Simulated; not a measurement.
**Ta2C: a hydrostatic pressure series**

One table from this session's results is given with a row withheld; the runs are named, their logs left out.

Method: DFT PBE, scalar-relativistic, plane waves, PAW.

1 further run of the same task is left out (set aside as unsound or not needed).

## The system as given

It takes space group P-3m1 (No. 164, trigonal). The conventional cell has a = 3.122 Å, b = 3.122 Å, c = 4.962 Å, α = 90.00°, β = 90.00°, γ = 120.00°. Ta (site symmetry 3m) is surrounded by 3 C at 2.20 Å. C (site symmetry -3m) has 6 Ta at 2.20 Å as nearest neighbours.

Structure file:

```
Ta C
1.0
     3.12161    0.00000    0.00000
    -1.56081    2.70339    0.00000
     0.00000    0.00000    4.96161
Ta C
2 1
Cartesian
  0.0000 1.8023 1.2547
  1.5608 0.9011 3.7069
  0.0000 0.0000 0.0000
```

This cell was relaxed beforehand with the same method: volume 13.96 Å³/atom, gap on the mesh none (metal).

Set-up of the first run:

input.yaml reads:

```yaml
crystal:
  lattice:
    - [3.1419440171, 0.0, 0.0]
    - [-1.5709720086, 2.7210033361, 0.0]
    - [0.0, 0.0, 4.9939260753]
  atoms:
    - { symbol: Ta, position: [0.3333333333, 0.6666666667, 0.2528876] }
    - { symbol: Ta, position: [0.6666666667, 0.3333333333, 0.7471124] }
    - { symbol: C, position: [0.0, 0.0, 0.0] }
basis:
  ecutwfc: 420
kpoints:
  mp_grid: { grid: [15, 15, 8] }
hamiltonian:
  xc: pbe
scf:
  occupations: { method: gaussian, width: 0.1 }
output:
  forces: true
  stress: true
  eigenvalues: true
relax:
  adjacent_minimum: "off"
  f_tol: 0.008
  max_steps: 50
  cell: { stress_tol: 0.08, p_target: -2.0 }
```

Steps of the session up to this table: Relaxing at -2 GPa; Target pressure 2 GPa; Target pressure 5 GPa; Relaxing at 10 GPa; 20 GPa; 40 GPa.

One of the session's tables, all rows but one given; the rest of the session is left out.

Lengths are those of the vectors of the cell that was run:

```
P (GPa)  V (Å³/atom)  a (Å)  b (Å)  c (Å)  ΔH (eV/atom)
     -2        14.07  3.130  3.130  4.975        -0.175
      0        13.96  3.122  3.122  4.962         0.000
      2        13.85  3.114  3.114  4.950         0.174
      5            ?      ?      ?      ?             ?
     10        13.47  3.084  3.084  4.905         0.855
     20        13.05  3.051  3.051  4.857         1.683
     40        12.38  2.996  2.996  4.777         3.268
```

**Question.** Estimate the row for P (GPa) = 5.

Worked estimate for «V (Å³/atom)». A straight line through the neighbours (2, 13.85) and (10, 13.47) gives 13.85 + (13.47 − 13.85) × (5 − 2) / (10 − 2) = 13.71; a parabola fitted to 4 rows on both sides gives 13.70.

**Answer.** V (Å³/atom): 13.70; a (Å): 3.102; b (Å): 3.102; c (Å): 4.932; ΔH (eV/atom): 0.432. In «V (Å³/atom)» the line misses by +0.01 and the parabola by 0.00.

ΔH is E + PV over the energy at zero pressure; a, b and c are the vectors of the computed cell. 

Caveats from the session: Other structures may take over in this range; these runs cannot find them.

Time and hardware: 7 timed runs behind this (inputs of 3 atoms) needed 32 to 67 s of wall time each (median 36 s), on one thread of Intel Xeon Platinum 8488C (Sapphire Rapids), where recorded. Of these: PBE cell relaxation, 67 s. Launch command of the longest: `dft run input.yaml --threads 1 --pin off --max-ram 3072MiB --backend cpu --events-out ev --progress --plain --runs-dir out`. Some hosts were shared with other jobs. The program was a development build.
